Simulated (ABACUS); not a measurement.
ZrO2:

```xyz
3
Lattice="0.0000 2.5451 2.5451 2.5451 0.0000 2.5451 2.5451 2.5451 0.0000" Properties=species:S:1:pos:R:3 pbc="T T T"
Zr    0.0000    0.0000    0.0000
O     3.8176    3.8176    3.8176
O     1.2725    1.2725    1.2725
```

Measurements of this composition are mostly on another form, of space group No. 14.

- Program: ABACUS 3.10.1
- Task: single point
- Functional: PBE
- Potentials or basis: PseudoDojo NC SR 0.4.1 PBE standard
- Cutoff: 1361 eV
- Density cutoff: 5442 eV
- Basis: DZP LCAO (the cutoffs set its grid)
- k mesh: 9 × 9 × 9
- Occupations: fermi-dirac, width 0.05 eV
- Spin: no spin polarisation

On this cell: pressure 4.1 GPa; largest force zero by symmetry; band gap on the k mesh 3.36 eV, indirect (least direct gap 3.84 eV).

The same run follows on a disturbed copy (atoms moved at random, drawn with an rms of 0.05 Å):

```
Zr O
1.0
     0.00000    2.54507    2.54507
     2.54507    0.00000    2.54507
     2.54507    2.54507    0.00000
Zr O
1 2
Direct
  0.98815 0.99609 0.01853
  0.75562 0.75533 0.73416
  0.25432 0.26090 0.23340
```

Question: What changes?

Answer: The energy moves by +10.8 meV/atom; pressure 5.2 GPa; largest force 0.625 eV/Å; band gap on the k mesh 3.43 eV, indirect (least direct gap 3.90 eV).

Forces in eV/Å, atoms in the order of the input:
```
Zr  -0.331 -0.283  0.448
O    0.352  0.181 -0.178
O   -0.021  0.102 -0.270
```

Stress tensor (GPa, compression positive):
```
 5.26  0.04 -0.47
 0.04  5.27 -0.95
-0.47 -0.95  5.21
```

Caveats: the atomic orbitals were generated for these runs and aren't a published set; an odd mesh through Γ misses points on the zone boundary, where band edges often lie; the basis of atomic orbitals isn't converged, which shifts pressures, moduli and gaps.

Of two timed runs behind this (PBE single point; inputs of 3 atoms), the shorter needed 7.6 s of wall time and the longer 16 s, on 4 MPI ranks of AMD EPYC 9B14 (Zen 4). Launch command: `OMP_NUM_THREADS=1 mpirun -np 4 abacus > log`. The hosts were shared with other jobs, which can slow a run.
